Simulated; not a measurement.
# HfO2: relaxing cell and atoms and single point

The task, for HfO2: 2 runs in a chain (relaxing cell and atoms and single point).

Method: DFT PBE, scalar-relativistic, plane waves, PAW.

**What was measured.**

From “Temperature dependence of self-trapped exciton luminescence in nanostructured hafnia powder”, 2021, arxiv:2112.02602, for a bulk crystal of HfO2: band gap 5.54 eV (indirect).

How close the calculation comes is told below.

**1. The starting structure**

Symmetry: P2_1/c, No. 14, monoclinic system. Conventional cell: a = 5.118 Å, b = 5.186 Å, c = 5.284 Å, α = 90.00°, β = 99.35°, γ = 90.00°. Hf (site symmetry 1) is surrounded by 7 O at 2.03 to 2.25 Å. Around O (site symmetry 1) lie 4 Hf at 2.14 to 2.25 Å. O (site symmetry 1) is surrounded by 3 Hf at 2.03 to 2.12 Å.

Coordinates:

```
Hf O
1.0
     5.11800    0.00000    0.00000
     0.00000    5.18570    0.00000
    -0.85866    0.00000    5.21387
Hf O
4 8
Cartesian
  1.2314 0.2059 1.0845
  3.4573 2.7987 1.5224
  3.0279 4.9798 4.1294
  0.8021 2.3870 3.6914
  1.8842 3.9313 2.5032
  2.8045 1.3384 0.1038
  2.3751 1.2544 2.7107
  1.4549 3.8473 5.1101
  0.0821 1.7196 1.8076
  4.6066 4.3124 0.7993
  4.1773 3.4661 3.4062
  -0.3473 0.8733 4.4146
```

The structure rests on an entry of the Crystallography Open Database; cell or positions may have been set otherwise for this series.

**2. Relaxing cell and atoms: HfO2, no spin**

input.yaml reads:

```yaml
crystal:
  lattice:
    - [5.118, 0.0, 0.0]
    - [0.0, 5.1857, 0.0]
    - [-0.8586630598, 0.0, 5.2138671406]
  atoms:
    - { symbol: Hf, position: [0.2755, 0.0397, 0.208] }
    - { symbol: Hf, position: [0.7245, 0.5397, 0.292] }
    - { symbol: Hf, position: [0.7245, 0.9603, 0.792] }
    - { symbol: Hf, position: [0.2755, 0.4603, 0.708] }
    - { symbol: O, position: [0.4487, 0.7581, 0.4801] }
    - { symbol: O, position: [0.5513, 0.2581, 0.0199] }
    - { symbol: O, position: [0.5513, 0.2419, 0.5199] }
    - { symbol: O, position: [0.4487, 0.7419, 0.9801] }
    - { symbol: O, position: [0.0742, 0.3316, 0.3467] }
    - { symbol: O, position: [0.9258, 0.8316, 0.1533] }
    - { symbol: O, position: [0.9258, 0.6684, 0.6533] }
    - { symbol: O, position: [0.0742, 0.1684, 0.8467] }
scf:
  occupations: { method: gaussian, width: 0.05 }
output:
  forces: true
  stress: true
  eigenvalues: true
  write_density: true
  write_potential: true
  elf: true
  volumetric_format: npy
hamiltonian:
  xc: pbe
basis:
  ecutwfc: 500
kpoints:
  mp_grid: { grid: [6, 6, 6] }
relax:
  f_tol: 0.005
  max_steps: 120
  cell: { stress_tol: 0.1 }
```

The run is started by

```
$ dft run input.yaml --threads 4 --pin off --max-ram 8192MiB --backend cpu --events-out ev --progress --plain --runs-dir out
```

Standard output:

```text
Warning: RAYON_NUM_THREADS=4 ignored (pool sized by the plan → 4); use --threads N
Engine: dft, aarch64-unknown-linux-gnu
Pseudopotentials: kind: paw
Pseudopotential: Hf, paw, valence charge 26, recommended cutoff 420 eV (normal), Hf.paw
Pseudopotential: O, paw, valence charge 6, recommended cutoff 420 eV (normal), O.paw
Functional definition: PBE
  parameter kappa = 0.804
  parameter beta = 0.06672455060314922
  exchange = pbe_x(kappa = kappa, mu = beta*pi^2/3)
  correlation = pbe_c(beta = beta)
Crystal: 12 atoms, lattice volume = 138.378 Å³
Basis set: ecut = 500 eV, 3541 PW (Γ), exchange–correlation on 80×80×80 points (8 copies of the dense FFT grid, shifted against one another)
Bands: 92, of which v1, the nominal top of the filled ones, is band 76 counted from 1 (75 counted from 0)
Symmetry: 4 space group operations
Space group: P21/c (ITA 14), of the structure as read, at distance tolerance 5.2e-5 Å
k-points: 80 of 216
Non-local potential: Hf, projectors of the file, l = 0: 3, l = 1: 2, l = 2: 2, l = 3: 3
Non-local potential: O, projectors of the file, l = 0: 2, l = 1: 2, l = 2: 1
PAW form: soft (Blöchl's): semilocal exchange-correlation on the pseudo side does not see the compensation charge
PAW one-centre angular grid: Hf, 590 points (default); XC on 64 Gauss nodes
PAW one-centre angular grid: O, 110 points (default); XC on 64 Gauss nodes
Initial density: superposition of atomic densities (neutral atoms: chi_scale 0, normalization atom), corrected by the library's trained network
Initial wavefunctions: pseudopotential atomic-orbital guess
Functional: x = pbe(κ = 0.804, μ = 0.2195149727645171), c = pbe(β = 0.06672455060314922)
SCF iter   1: F=—  HF=-67446.680603 eV  |F-HF|=—  |Δ(HF+E_count)|=         —  Δρ=3.11e-3  dr2=5.29e-3  ethr=1.77e-3  ⟨swp⟩=5.5  Hψ=23064  notcnv=0  defer=184
preconditioner: auto → Resta (q_TF=auto, 2.771 Å⁻¹)  ε∞=5.3  [insulator: Δε(μ)=4.168 eV  Ē_g=18.204 eV  σ=0.050 eV  W_gap=1.00  n_scr=52 (ndim 8)  ℏωp=37.9 eV  f_vac=0.076  D(μ)=0.00/eV (n_scr^D=0)  ε∞_Penn≈5.3]
SCF iter   2: F=—  HF=-67446.682074 eV  |F-HF|=—  |Δ(HF+E_count)|=   1.47e-3  Δρ=1.63e-3  dr2=1.30e-3  ethr=3.48e-6  ⟨swp⟩=2.0  Hψ=14561  notcnv=0  defer=246
SCF iter   3: F=—  HF=-67446.682803 eV  |F-HF|=—  |Δ(HF+E_count)|=   7.29e-4  Δρ=6.55e-4  dr2=2.69e-4  ethr=8.56e-7  ⟨swp⟩=3.0  Hψ=12274  notcnv=0  defer=246
SCF iter   4: F=—  HF=-67446.682999 eV  |F-HF|=—  |Δ(HF+E_count)|=   1.96e-4  Δρ=1.32e-4  dr2=2.44e-5  ethr=1.77e-7  ⟨swp⟩=2.0  Hψ=11373  notcnv=0  defer=246
SCF iter   5: F=—  HF=-67446.683084 eV  |F-HF|=—  |Δ(HF+E_count)|=   8.46e-5  Δρ=8.23e-5  dr2=8.51e-6  ethr=1.61e-8  ⟨swp⟩=2.0  Hψ=12638  notcnv=0  defer=246
SCF iter   6: F=—  HF=-67446.683088 eV  |F-HF|=—  |Δ(HF+E_count)|=   4.33e-6  Δρ=2.24e-5  dr2=1.00e-6  ethr=5.60e-9  ⟨swp⟩=2.0  Hψ=10730  notcnv=0  defer=246
SCF iter   7: F=—  HF=-67446.683089 eV  |F-HF|=—  |Δ(HF+E_count)|=   5.43e-7  Δρ=9.86e-6  dr2=1.31e-7  ethr=6.60e-10  ⟨swp⟩=2.0  Hψ=11373  notcnv=0  defer=246
SCF iter   8: F=-67446.683089 eV  HF=-67446.683089 eV  |F-HF|=6.91e-9  |Δ(HF+E_count)|=   5.55e-8  Δρ=5.91e-6  dr2=4.91e-8  ethr=6.58e-11  ⟨swp⟩=13.7  Hψ=49993  notcnv=0
SCF 1 converged in 8 iterations: F = -67446.683089 eV  dr2 = 4.91e-8
relax step   1: F+E_penalty+E_count = -67446.68308882 eV  Δ(F+E_penalty+E_count) = +0.000e0 eV  max|allowed force component| = 4.153e-1 eV/Å  Δτ_max = 0.0000 Å  P = +5.854 GPa  Ω = 138.378 Å³  (8 SCF iters, dr2 threshold 1.00e-7 eV, accepted)
[... from here on, the SCF cycles and remarks between the steps are left out ...]
relax step   2: F+E_penalty+E_count = -67446.74783704 eV  Δ(F+E_penalty+E_count) = -6.475e-2 eV  max|allowed force component| = 2.068e-1 eV/Å  Δτ_max = 0.0302 Å  P = -1.054 GPa  Ω = 142.184 Å³  energy of the carried Pulay correction = -5.387e-4 eV  (8 SCF iters, dr2 threshold 1.20e-6 eV, accepted)
relax step   3: F+E_penalty+E_count = -67446.76747796 eV  Δ(F+E_penalty+E_count) = -1.964e-2 eV  max|allowed force component| = 7.515e-2 eV/Å  Δτ_max = 0.0130 Å  P = -0.364 GPa  Ω = 141.907 Å³  energy of the carried Pulay correction = -4.999e-4 eV  (6 SCF iters, dr2 threshold 1.20e-6 eV, accepted)
relax step   4: F+E_penalty+E_count = -67446.76926722 eV  Δ(F+E_penalty+E_count) = -1.789e-3 eV  max|allowed force component| = 5.200e-2 eV/Å  Δτ_max = 0.0201 Å  P = -0.268 GPa  Ω = 142.010 Å³  energy of the carried Pulay correction = -5.144e-4 eV  (6 SCF iters, dr2 threshold 6.46e-7 eV, accepted)
relax step   5: F+E_penalty+E_count = -67446.77079628 eV  Δ(F+E_penalty+E_count) = -1.529e-3 eV  max|allowed force component| = 2.539e-2 eV/Å  Δτ_max = 0.0064 Å  P = +0.077 GPa  Ω = 141.850 Å³  energy of the carried Pulay correction = -4.920e-4 eV  (5 SCF iters, dr2 threshold 8.20e-7 eV, accepted)
relax step   6: F+E_penalty+E_count = -67446.77096869 eV  Δ(F+E_penalty+E_count) = -1.724e-4 eV  max|allowed force component| = 5.716e-3 eV/Å  Δτ_max = 0.0073 Å  P = -0.019 GPa  Ω = 141.947 Å³  energy of the carried Pulay correction = -5.055e-4 eV  (6 SCF iters, dr2 threshold 1.10e-7 eV, accepted)
relax step   7: F+E_penalty+E_count = -67446.77098715 eV  Δ(F+E_penalty+E_count) = -1.846e-5 eV  max|allowed force component| = 9.865e-3 eV/Å  Δτ_max = 0.0026 Å  P = +0.000 GPa  Ω = 141.918 Å³  energy of the carried Pulay correction = -5.015e-4 eV  (7 SCF iters, accepted)
relax step   8: F+E_penalty+E_count = -67446.77099320 eV  Δ(F+E_penalty+E_count) = -6.048e-6 eV  max|allowed force component| = 2.559e-4 eV/Å  Δτ_max = 0.0003 Å  P = +0.002 GPa  Ω = 141.920 Å³  energy of the carried Pulay correction = -5.018e-4 eV  (5 SCF iters, dr2 threshold 6.08e-9 eV, accepted)
relax step   9: F+E_penalty+E_count = -67446.77150563 eV  Δ(F+E_penalty+E_count) = -5.124e-4 eV  max|allowed force component| = 2.285e-4 eV/Å  Δτ_max = 0.0000 Å  P = +0.005 GPa  Ω = 141.920 Å³  stress off target by 6.90e-3 GPa  SCF on the basis re-selected at this cell (its energy is not comparable with the rows above)  (4 SCF iters)
basis re-selected at this cell: Δ(F+E_penalty+E_count) = -5.124e-4 eV, ΔP = +0.004 GPa vs the last step (what re-selecting the basis moved, of the pressure what is left beyond the Pulay correction that the steps carried, after the strain that the cell walked since its last selection, with what the two solves' SCF thresholds leave and, on support functions, any second-order correction that the steps lacked; it is no measure of the basis error at this ecutwfc). This SCF's stress stands 6.90e-3 GPa from its target on what of the cell is left free (relax.cell.stress_tol is 1.00e-1 GPa) and its largest allowed force component is 2.29e-4 eV/Å (relax.f_tol is 5.00e-3 eV/Å): within both
SCF converged after 4 iterations
Free energy (F): -67446.771506 eV
Harris-Foulkes:  -67446.771506 eV  (|F-HF|=1.21e-9)
Internal energy: -67446.771506 eV  (E = F + TS)
E sigma→0 (E₀):  -67446.771506 eV
Fermi energy:    15.714705 eV
--- Per-component energies (eV) ---
  E_band       = -66.483194
  E_kinetic    = 3081.936236
  E_local      = -24892.490013  (includes V_loc(G=0)·N_el)
  E_nonlocal   = -4585.853994
  E_hartree    = 11366.927065
  E_xc         = -1789.455422
  E_vxc        = -1816.912158  (∫ρ·V_xc dr)
  E_paw        = -28974.247107  (= ΣΔE_a)
  E_vpaw       = 5412.973584  (= ΣTr[D̂ρ^β])
  E_aug_tail   = 0.008305  (compensation charges beyond the density's cutoff)
  E_ewald      = -21653.596575
  E_smearing   = -0.000000  (= −TS)
  E_closure    = -0.000000  (closes the sum)
  Σ components = -67446.771506   (vs F -67446.771506, Δ=0.00e0)
--- Forces (eV/Å), atoms counted from 1 ---
  atom   1  Hf    -0.00010884    -0.00022852    -0.00002669
  atom   2  Hf     0.00010884    -0.00022852     0.00002669
  atom   3  Hf     0.00010884     0.00022852     0.00002669
  atom   4  Hf    -0.00010884     0.00022852    -0.00002669
  atom   5  O      0.00001407     0.00003913    -0.00006196
  atom   6  O     -0.00001407     0.00003913     0.00006196
  atom   7  O     -0.00001407    -0.00003913     0.00006196
  atom   8  O      0.00001407    -0.00003913    -0.00006196
  atom   9  O     -0.00008081     0.00019966     0.00009553
  atom  10  O      0.00008081     0.00019966    -0.00009553
  atom  11  O      0.00008081    -0.00019966    -0.00009553
  atom  12  O     -0.00008081    -0.00019966     0.00009553
  max |Σ_I F_I| component: 0.00e0 eV/Å
--- Stress (GPa, compression-positive) ---
        0.005304       0.000000      -0.001410
        0.000000       0.004560       0.000000
       -0.001410       0.000000       0.005659
  P = ⅓ Tr σ = 0.0052 GPa (0.052 kbar)
--- Band table (eV; the first three rows and the last of 80) ---
  k-point 0: bands = ["-46.7720", "-46.7543", "-46.7518", "-46.7511", "-15.8110", "-15.7856", "-15.7588", "-15.5938", "-15.5268", "-15.4941", "-15.4704", "-15.4362", "-15.4083", "-15.4082", "-15.3575", "-15.3066", "-4.2910", "-2.9973", "-2.8828", "-2.8298", "-2.4057", "-2.3946", "-2.2944", "-2.2043", "3.3262", "3.3350", "3.3379", "3.3383", "3.3451", "3.3459", "3.3516", "3.3548", "3.3561", "3.3572", "3.3595", "3.3613", "3.3634", "3.3637", "3.3654", "3.3696", "3.3756", "3.3760", "3.3775", "3.3800", "3.3839", "3.3892", "3.3930", "3.4009", "3.4090", "3.4209", "3.4330", "3.4677", "8.3157", "8.4208", "8.9299", "9.1441", "9.2391", "9.5710", "10.3317", "10.6402", "10.8102", "10.9823", "11.0049", "11.1327", "11.6658", "11.8268", "11.8449", "11.9026", "12.0794", "12.5711", "12.5778", "12.6939", "13.1391", "13.1954", "13.4851", "13.6949", "18.2247", "18.6859", "18.7938", "19.1444", "19.3216", "19.4465", "19.6383", "19.8490", "20.0898", "20.2434", "20.6999", "20.8978", "21.1225", "21.5284", "21.8390", "22.3233"]
[... 3 lines left out ...]
--- Relaxed structure (8 steps of the walk, 8 accepted, 1 SCFs on fresh bases) ---
  F+E_penalty+E_count = -67446.77150563 eV   max|allowed force component| = 2.285e-4 eV/Å   (the final SCF, on the basis selected at the relaxed cell)
  cell:  # Å, volume = 141.9199 Å³
    - [5.161399683072609, 5.554583890613519e-34, -0.015896245366395317]
    - [6.519505515307326e-34, 5.211566656818423, -2.413618784111365e-33]
    - [-0.882138365785979, -2.5199198372207305e-33, 5.278749783668848]
  atoms:
    - { symbol: Hf, position: [0.27575330996690395, 0.042887851705368955, 0.20834637413641335] }
    - { symbol: Hf, position: [0.7242466900330963, 0.5428878517053689, 0.2916536258635866] }
    - { symbol: Hf, position: [0.7242466900330962, 0.9571121482946314, 0.7916536258635869] }
    - { symbol: Hf, position: [0.27575330996690395, 0.4571121482946311, 0.7083463741364133] }
    - { symbol: O, position: [0.4491993954642854, 0.7571961731360876, 0.47667988750005535] }
    - { symbol: O, position: [0.550800604535715, 0.25719617313608756, 0.023320112499944666] }
    - { symbol: O, position: [0.5508006045357149, 0.24280382686391241, 0.5233201124999447] }
    - { symbol: O, position: [0.44919939546428533, 0.7428038268639124, 0.9766798875000554] }
    - { symbol: O, position: [0.0671035789523698, 0.32856431030103694, 0.3485149890360364] }
    - { symbol: O, position: [0.9328964210476302, 0.8285643103010368, 0.15148501096396366] }
    - { symbol: O, position: [0.9328964210476302, 0.671435689698963, 0.6514850109639636] }
    - { symbol: O, position: [0.06710357895236978, 0.17143568969896306, 0.8485149890360361] }
```

It took 7.7 min on 4 threads of Arm Neoverse N1, shared host; peak memory 1.3 GiB.

Step by step:

| step | E - E(step 1) (eV/cell) | largest force component (eV/Å) | pressure (GPa) | volume (Å³) |
| --- | --- | --- | --- | --- |
| 1 | 0.0000 | 0.4153 | 5.85 | 138.38 |
| 2 | -0.0647 | 0.2068 | -1.05 | 142.18 |
| 3 | -0.0844 | 0.0751 | -0.36 | 141.91 |
| 4 | -0.0862 | 0.0520 | -0.27 | 142.01 |
| 5 | -0.0877 | 0.0254 | 0.08 | 141.85 |
| 6 | -0.0879 | 0.0057 | -0.02 | 141.95 |
| 7 | -0.0879 | 0.0099 | 0.00 | 141.92 |
| 8 | -0.0879 | 0.0003 | 0.00 | 141.92 |
| 9 | -0.0884 | 0.0002 | 0.01 | 141.92 |

Step 1 is the start. Step 9 repeats the geometry before it on a plane-wave basis chosen anew for that cell, so its energy need not be comparable with the rows above.

|  | before | after | change |
| --- | --- | --- | --- |
| a (Å) | 5.118 | 5.161 | +0.8 % |
| b (Å) | 5.186 | 5.212 | +0.5 % |
| c (Å) | 5.284 | 5.352 | +1.3 % |
| β (°) | 99.35 | 99.66 | +0.3 % |
| volume (Å³/atom) | 11.53 | 11.83 | +2.6 % |
| shortest distance (Å) | 2.034 | 2.052 | +0.9 % |
| space group (0.01 Å) | P2_1/c | P2_1/c | same |

Forces and stress were held to the start's 4 operations: a distortion of lower symmetry was not tested.

Density in a lattice plane of the grid's cell (edges 5.16 and 5.35 Å, at 0.243 of the third edge), which holds O.

Ten even steps from ' ' (0.06 e/Å³) to '@' (7.00 e/Å³):
```
....::....          ..--++**++::..              
::====--::..          ..::::....              ..
==****==::..                                  ..
--====--..                                    ..
..::::....                                    ..
                                                
                        ....::..                
                      ..--++++==..              
                    ..--##@@@@**::..            
                    ..==%%@@%%++::              
  ........          ..--++**++::..              
::------..            ..::::..                  
--==++--::..                                  ..
::==--::..                                    ..
........                                        
                                                
                        ........                
                      ..--++++--..              
                    ..--##@@%%**::              
                    ..==%%@@%%++::              
```
Columns run along the first of these edges and rows up along the second, over one cell in 24 and 20 even steps from the bottom left corner. Atoms in the plane (fractional): O at (0.55, 0.02), O at (0.55, 0.52).

ELF in the same plane.

Values, 12 rows by 12 columns:
```
0.81 0.79 0.78 0.33 0.16 0.69 0.81 0.81 0.65 0.17 0.10 0.61
0.80 0.72 0.77 0.29 0.07 0.24 0.45 0.34 0.13 0.04 0.21 0.74
0.80 0.80 0.52 0.15 0.08 0.06 0.12 0.16 0.13 0.05 0.14 0.63
0.43 0.34 0.13 0.10 0.09 0.25 0.69 0.78 0.68 0.25 0.05 0.23
0.06 0.10 0.08 0.06 0.16 0.71 0.76 0.68 0.82 0.52 0.06 0.03
0.48 0.63 0.52 0.16 0.26 0.78 0.59 0.53 0.81 0.47 0.05 0.16
0.80 0.81 0.76 0.30 0.16 0.70 0.82 0.81 0.66 0.18 0.09 0.57
0.81 0.77 0.74 0.24 0.07 0.21 0.45 0.34 0.12 0.04 0.20 0.72
0.78 0.77 0.44 0.16 0.13 0.07 0.12 0.17 0.14 0.06 0.13 0.60
0.38 0.29 0.13 0.16 0.12 0.24 0.65 0.75 0.66 0.26 0.05 0.21
0.07 0.10 0.08 0.07 0.15 0.70 0.77 0.67 0.81 0.52 0.06 0.03
0.54 0.69 0.56 0.17 0.25 0.78 0.58 0.53 0.81 0.47 0.05 0.17
```
Columns run along the first of these edges and rows up along the second, over one cell in 12 and 12 even steps from the bottom left corner. Atoms in the plane (fractional): O at (0.55, 0.02), O at (0.55, 0.52).

Both are smooth fields of the valence electrons: close to the nuclei they are not physical.

The highest ELF values outside the cores: 0.84 in the shell around O, 0.6 Å from O.

**3. Single point**

It takes the final geometry of step 2.

input.yaml reads:

```yaml
crystal:
  lattice:
    - [5.1613996831, 0.0, -0.0158962454]
    - [0.0, 5.2115666568, 0.0]
    - [-0.8821383658, 0.0, 5.2787497837]
  atoms:
    - { symbol: Hf, position: [0.27575331, 0.0428878517, 0.2083463741] }
    - { symbol: Hf, position: [0.72424669, 0.5428878517, 0.2916536259] }
    - { symbol: Hf, position: [0.72424669, 0.9571121483, 0.7916536259] }
    - { symbol: Hf, position: [0.27575331, 0.4571121483, 0.7083463741] }
    - { symbol: O, position: [0.4491993955, 0.7571961731, 0.4766798875] }
    - { symbol: O, position: [0.5508006045, 0.2571961731, 0.0233201125] }
    - { symbol: O, position: [0.5508006045, 0.2428038269, 0.5233201125] }
    - { symbol: O, position: [0.4491993955, 0.7428038269, 0.9766798875] }
    - { symbol: O, position: [0.067103579, 0.3285643103, 0.348514989] }
    - { symbol: O, position: [0.932896421, 0.8285643103, 0.151485011] }
    - { symbol: O, position: [0.932896421, 0.6714356897, 0.651485011] }
    - { symbol: O, position: [0.067103579, 0.1714356897, 0.848514989] }
scf:
  occupations: { method: gaussian, width: 0.05 }
output:
  eigenvalues: true
  dos:
    method: tetrahedron
    nscf_kmesh: { grid: [10, 10, 10] }
    de: 0.05
    e_range: [-10, 8]
hamiltonian:
  xc: pbe
basis:
  ecutwfc: 500
kpoints:
  mp_grid: { grid: [6, 6, 6] }
```

The run is started by

```
$ dft run input.yaml --threads 4 --pin off --max-ram 8192MiB --backend cpu --events-out ev --progress --plain --runs-dir out
```

Standard output, cut to the lines that bear on the results:

```text
Warning: RAYON_NUM_THREADS=4 ignored (pool sized by the plan → 4); use --threads N
[...]
[... 4 set-up lines as earlier in the session ...]
[...]
Crystal: 12 atoms, lattice volume = 141.920 Å³
Basis set: ecut = 500 eV, 3627 PW (Γ)
Bands: 92, of which v1, the nominal top of the filled ones, is band 76 counted from 1 (75 counted from 0)
[... 2 set-up lines as earlier in the session ...]
k-points: 80 of 216
[...]
SCF iter   1: F=—  HF=-67446.768958 eV  |F-HF|=—  |Δ(HF+E_count)|=         —  Δρ=2.98e-3  dr2=4.68e-3  ethr=1.77e-3  ⟨swp⟩=5.3  Hψ=22968  notcnv=0  defer=222
[...]
SCF iter   8: F=-67446.771586 eV  HF=-67446.771586 eV  |F-HF|=3.95e-8  |Δ(HF+E_count)|=   5.25e-8  Δρ=6.08e-6  dr2=6.09e-8  ethr=6.58e-11  ⟨swp⟩=8.4  Hψ=22487  notcnv=0
[...]
NSCF: frozen V_eff on 312 k-points
SCF converged after 8 iterations
Free energy (F): -67446.771586 eV
[...]
E sigma→0 (E₀):  -67446.771586 eV
Fermi energy:    15.714656 eV
[...]
--- Band table (eV; the first three rows and the last of 80) ---
[...]
```

Wall time 1.8 min (4 threads of Arm Neoverse N1, shared host); peak memory 2.3 GiB.

**4. Results**

```
step  volume (Å³/atom)  pressure (GPa)  energy above the lowest (meV/atom)  gap on the mesh (eV)     time
   2             11.83             0.0                                 0.0                  4.04  7.7 min
   3             11.83             n/a                                 0.0                  4.04  1.8 min
```

```
            quantity                                                                      value
relaxed cell, step 2  a = 5.161 Å, b = 5.212 Å, c = 5.352 Å, α = 90.00°, β = 99.66°, γ = 90.00°
```

A measured gap of HfO2 is 5.54 eV (indirect; quoted in “Temperature dependence of self-trapped exciton luminescence in nanostructured hafnia powder”, 2021, arxiv:2112.02602); the calculated 4.04 eV misses it by -1.50 eV. 2 values of this kind are on record (5.54 to 5.89 eV); this one was drawn at random among those near their median. It is a Kohn-Sham gap, without spin-orbit coupling. Semilocal functionals usually fall short of measured gaps. Spin-orbit coupling is left out, which matters for the bands of Hf.
